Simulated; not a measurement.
## LiIn (Fd-3m): electronic heat capacity and spin susceptibility from the density of states

All numbers below come from an electronic-structure code, DFT PBEsol, scalar-relativistic, plane waves, PAW.

Plane waves to 420 eV, a k mesh through Γ of 12×12×12 on the computed 4-atom cell and Gaussian smearing (0.10 eV); no spin polarisation.

Relaxed cell: Fd-3m, a = 6.776 Å, b = 6.776 Å, c = 6.776 Å, α = 90.00°, β = 90.00°, γ = 90.00°, 4 atoms in the primitive cell. Whether it is the stable form of this composition wasn't checked.

The density of states at the Fermi level is 0.647 states/eV in the cell of 4 atoms (2 formula units; both spins, tetrahedra on a 18×18×18 mesh). Averaged over bins of 0.1 eV the density runs from 0.3 to 1.3 states/eV within 0.2 eV of the Fermi level, so the figure hangs on the exact place of that level.

What Sommerfeld coefficient and Pauli susceptibility does this give?

Per formula unit N(E_F) = 0.324 states/eV. γ = (π²/3) k_B² N(E_F) N_A = 2.357 mJ/(mol K²) per state/eV, so γ = 0.8 mJ/(mol K²), a mole of formula units. χ_P = μ_B² N(E_F) N_A = 3.23×10⁻⁵ emu/mol per state/eV gives 1.0×10⁻⁵ emu/mol. This is the bare band result: a measured γ of the same phase is as a rule larger by a factor 1 + λ from phonons and spin fluctuations, the spin part of χ is larger by the Stoner factor, and a measured χ also holds orbital and core terms. N(E_F) at one energy is sensitive to the mesh where the density of states has sharp peaks.

Cost: 1 run of about 0.9 core-minutes, on Arm Neoverse V1 (shared hosts).